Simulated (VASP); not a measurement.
# GaAs: single point with PBE

GaAs:

```
As Ga
1.0
    -2.47805    2.63170    1.48483
     2.47805   -2.63170    1.48483
     2.47805    2.63170   -1.48483
As Ga
1 1
Direct
  0.95242 0.95242 0.00000
  0.60206 0.10206 0.50000
```

Measurements of this composition are mostly on another form, of space group No. 216.

```yaml
Program: VASP 6.6.1
Task: single point
Functional: PBE
Potentials_or_basis: VASP PAW PBE potentials, release 64 (As_GW, Ga_d_GW)
Cutoff: 500 eV
k_mesh: 4 × 4 × 4
Occupations: gaussian, width 0.02 eV
Spin: no spin polarisation
Further_INCAR_settings: ALGO = Normal; EDIFF = 1e-06; NBANDS = 16
```

```json
{"Pressure": "-1.7 GPa", "Largest force": "0.055 eV/Å", "Band gap on the k mesh": "none (metal or under the smearing width)"}
```

Forces in eV/Å, atoms in the order of the input:
```
As   0.000  0.000 -0.055
Ga   0.000  0.000  0.055
```

Stress tensor (GPa, compression positive):
```
-1.26  0.00  0.00
 0.00 -6.61  0.00
 0.00  0.00  2.83
```

Levels at points of the mesh, in eV from the Fermi level:
| k point | band 5 | band 6 | band 7 | band 8 | band 9 | band 10 | band 11 | band 12 | band 13 | band 14 |
| --- | --- | --- | --- | --- | --- | --- | --- | --- | --- | --- |
| (0.00, 0.00, 0.00) | -14.65 | -13.04 | -2.69 | -1.93 | -1.60 | 4.31 | 4.75 | 7.94 | 8.92 | 9.50 |
| (0.50, 0.00, 0.00) | -14.61 | -9.46 | -5.84 | -1.55 | -0.98 | -0.52 | 2.49 | 3.74 | 5.22 | 10.04 |
| (0.00, 0.50, 0.00) | -14.61 | -9.33 | -5.35 | -2.32 | -1.74 | -1.57 | 3.67 | 4.62 | 7.33 | 9.47 |
| (0.50, 0.50, 0.00) | -14.64 | -11.54 | -8.31 | -0.01 | 2.32 | 3.12 | 3.29 | 4.52 | 8.46 | 9.55 |
| (0.50, 0.50, 0.50) | -14.64 | -10.28 | -5.61 | -5.32 | -5.04 | 3.26 | 6.57 | 11.05 | 11.44 | 13.23 |

Wall time 7.6 s on 1 thread of Intel(R) Xeon(R) Platinum 8488C (Sapphire Rapids), on a shared host, peak memory 0.15 GiB.

Caveat: the k mesh is coarse (spacing up to 0.62 Å⁻¹), so the values aren't converged; the cutoff is under 1.25 times the usual one of these potentials, so pressure, stress and relaxed cells hold a basis-set (Pulay) error.
